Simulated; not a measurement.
# SiNi: equation of state with r2SCAN

Crystal: SiNi.

```xyz
4
Lattice="2.9428 0.0000 0.0000 0.0000 3.2803 0.0000 0.0000 0.0000 4.6774" Properties=species:S:1:pos:R:3 pbc="T T T"
Ni    1.4714    1.6402    1.6020
Ni    0.0000    0.0000    3.0754
Si    1.4714    1.6402    3.9438
Si    0.0000    0.0000    0.7337
```

The cell is a database's computed one.

```json
{"Program": "unnamed code", "Task": "equation of state", "Functional": "r2SCAN", "Potentials or basis": "all-electron LAPW, scalar-relativistic", "Basis error allowed": "0.002 eV/atom", "k mesh": "9 × 8 × 6", "Occupations": "fermi-dirac, width 0.05 eV", "Spin": "collinear spin, ferromagnetic start", "Starting moments": "[1.0, 1.0, 0.0, 0.0] μB"}
```

```yaml
Equilibrium_volume: 11.31 Å³/atom
Bulk_modulus_at_fixed_shape_and_positions: 201 GPa
Pressure_derivative_of_the_bulk_modulus: 4.6
```

Energy against volume, from the lowest point:
```tsv
volume (Å³/atom)	energy (meV/atom)
10.611	30.63
10.837	13.50
11.062	3.55
11.288	0.00
11.514	2.19
11.740	9.49
11.965	21.36
```

All runs of the series together: 14 min on 4 threads of Intel(R) Xeon(R) Processor @ 2.50GHz (Skylake/Cascade Lake), on a shared host.

Caveat: the cell was scaled at fixed shape and fractional positions, which overstates the stiffness of a crystal with free parameters, most of all of layers and chains; the starting moments weren't kept.
